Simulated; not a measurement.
Runs of the program on AgI. It takes space group F-43m (No. 216, cubic). The conventional cell has a = 6.473 Å, b = 6.473 Å, c = 6.473 Å, α = 90.00°, β = 90.00°, γ = 90.00°. I (site symmetry -43m) has 4 Ag at 2.80 Å as nearest neighbours. Ag (site symmetry -43m) has 4 I at 2.80 Å as nearest neighbours. Measurements of this composition are mostly on another form, of space group No. 229.

```csv
task,level,spin,cell,k mesh,points for each segment of the path,gap on the mesh (eV),pressure (GPa),relaxed volume (Å³/atom)
relaxation of cell and atoms,PBEsol,"SOC, no magnetisation",relaxed,5 × 5 × 5,-,0.97,0.0,33.60
density of states,PBE,off,as given,7 × 7 × 7,-,(b),2.2,-
relaxation of cell and atoms,PBEsol+D3(BJ),off,relaxed,7 × 7 × 7,-,1.19,0.0,(a)
relaxation of cell and atoms,PBEsol,off,relaxed,7 × 7 × 7,-,1.20,0.0,33.55
band structure,PBEsol,off,as given,5 × 5 × 5,14,1.20,-0.3,-
band structure,PBEsol,"SOC, no magnetisation",as given,5 × 5 × 5,14,0.97,-0.3,-
relaxation of cell and atoms,PBEsol+D4,off,relaxed,7 × 7 × 7,-,1.19,0.0,32.63
relaxation of cell and atoms,PBEsol,off,relaxed,5 × 5 × 5,-,1.20,0.0,33.59
```

Alike in all rows: potentials or basis built-in PAW; cutoff (eV) 420; smearing fermi-dirac 0.05 eV.

Q: Fill in the values left out.

A: (a) 32.12; (b) 1.34.

Caveats: the PAW data sets come from PBE, with cores solved anew for the run's functional, which leaves a small shift of forces and pressure (some runs); odd divisions of the mesh miss points on the zone boundary, where band edges often lie, so the gap on the mesh can be too wide (some runs); spin-orbit coupling is left out, which moves the levels of the heavy elements (some runs); the plane-wave basis is chosen anew once the cell has moved, so the energies of steps on either side of that aren't comparable (some runs).

A k mesh can miss the band edges, and rows without SOC leave out spin-orbit coupling on Ag, I.

Cost: 8 timed runs behind this (inputs of 2 atoms) needed 4.1 to 31 s of wall time each (median 8.5 s), on 2 threads of Arm Neoverse V2. Among them: PBEsol cell relaxation (2 runs), 4.4 to 7.2 s each; PBEsol+D4 cell relaxation, 7.7 s; PBEsol+D3(BJ) cell relaxation, 9.3 s; PBEsol band structure, 9.9 s; PBEsol cell relaxation with spin-orbit coupling, 19 s; PBEsol band structure with spin-orbit coupling, 31 s. This isn't a like-for-like benchmark. The hosts were shared with other jobs. The program was a development build.
